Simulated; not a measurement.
# SiRu: the cost of one run

Method: DFT r2SCAN, scalar-relativistic, plane waves, PAW.

### Step 1. Starting point

Symmetry: P2_13, No. 198, cubic system. The conventional cell has a = 4.709 Å, b = 4.709 Å, c = 4.709 Å, α = 90.00°, β = 90.00°, γ = 90.00°. Si (site symmetry 3) is surrounded by 7 Ru at 2.38 to 2.70 Å. Around Ru (site symmetry 3) lie 7 Si at 2.38 to 2.70 Å.

Structure file:

```
Si Ru
1.0
     4.70860    0.00000    0.00000
     0.00000    4.70860    0.00000
     0.00000    0.00000    4.70860
Si Ru
4 4
Direct
  0.16242 0.33758 0.66242
  0.33758 0.66242 0.16242
  0.66242 0.16242 0.33758
  0.83758 0.83758 0.83758
  0.87059 0.62941 0.37059
  0.62941 0.37059 0.87059
  0.37059 0.87059 0.62941
  0.12941 0.12941 0.12941
```

(A quick probe on a coarse mesh, which set the mesh and smearing, is not shown.)

### Step 3. Full relaxation

input.yaml reads:

```yaml
crystal:
  lattice:
    - [4.70859538, 0.0, 0.0]
    - [0.0, 4.70859538, 0.0]
    - [0.0, 0.0, 4.70859538]
  atoms:
    - { symbol: Si, position: [0.16242227, 0.33757773, 0.66242227] }
    - { symbol: Si, position: [0.33757773, 0.66242227, 0.16242227] }
    - { symbol: Si, position: [0.66242227, 0.16242227, 0.33757773] }
    - { symbol: Si, position: [0.83757773, 0.83757773, 0.83757773] }
    - { symbol: Ru, position: [0.87059449, 0.62940551, 0.37059449] }
    - { symbol: Ru, position: [0.62940551, 0.37059449, 0.87059449] }
    - { symbol: Ru, position: [0.37059449, 0.87059449, 0.62940551] }
    - { symbol: Ru, position: [0.12940551, 0.12940551, 0.12940551] }
basis:
  ecutwfc: 500
kpoints:
  mp_grid: { grid: [8, 8, 8] }
hamiltonian:
  xc: r2scan
scf:
  occupations: { method: gaussian, width: 0.01 }
output:
  forces: true
  stress: true
  eigenvalues: true
relax:
  adjacent_minimum: "off"
  f_tol: 0.01
  max_steps: 80
  cell: { stress_tol: 0.05 }
```

On the command line:

```bash
> dft run input.yaml --threads 1 --pin off --max-ram 2560MiB --backend cpu --events-out ev --progress --plain --runs-dir out
```

What time and memory should one allow on 1 thread of Arm Neoverse V2, shared host?

About 3.5 min, with a peak of 0.61 GiB.
